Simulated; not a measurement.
The system is NbIr3.

```
Ir Nb
1.0
     3.89300    0.00000    0.00000
     0.00000    3.89300    0.00000
     0.00000    0.00000    3.89300
Ir Nb
3 1
Direct
  0.50000 0.50000 0.00000
  0.50000 0.00000 0.50000
  0.00000 0.50000 0.50000
  0.00000 0.00000 0.00000
```

```yaml
Program: an electronic-structure code
Task: single point
Functional: PBE
Potentials_or_basis: built-in PAW
Cutoff: "420 eV (not typed: the program's choice for these potentials)"
k_mesh: 7 × 7 × 7
Occupations: fermi-dirac, width 0.05 eV
Spin: no spin polarisation
```

On this cell: pressure 7.2 GPa; largest force zero by symmetry; band gap on the k mesh none (metal or under the smearing width).

The same run follows on a disturbed copy (atoms moved at random, drawn with an rms of 0.05 Å):

```
CELL_PARAMETERS angstrom
3.89300 0.00000 0.00000
0.00000 3.89300 0.00000
0.00000 0.00000 3.89300
ATOMIC_POSITIONS crystal
Ir 0.49771 0.50604 0.00287
Ir 0.49457 0.99936 0.50061
Ir 0.99897 0.49585 0.50128
Nb 0.00582 0.00605 0.00678
```

Q: What changes?

A: The energy (extrapolated to zero smearing) moves by +4.0 meV/atom; pressure 7.5 GPa; largest force 0.362 eV/Å; band gap on the k mesh none (metal or under the smearing width).

Forces on the atoms (eV/Å):
```
Ir   0.087 -0.272 -0.063
Ir   0.270  0.128  0.134
Ir  -0.082  0.313  0.094
Nb  -0.274 -0.169 -0.165
```

Stress tensor (GPa, compression positive):
```
 7.41 -0.06  0.12
-0.06  7.49  0.16
 0.12  0.16  7.49
```

Run times: of two timed runs behind this (PBE single point; inputs of 4 atoms), the shorter needed 1.2 s of wall time and the longer 21 s, on 2 threads of Arm Neoverse V1. Launch command: `dft run input.yaml --threads 2 --pin off --max-ram 5120MiB --backend cpu --events-out ev --progress --plain --runs-dir out`. The hosts were shared, so the times are rough. The program was a development build.
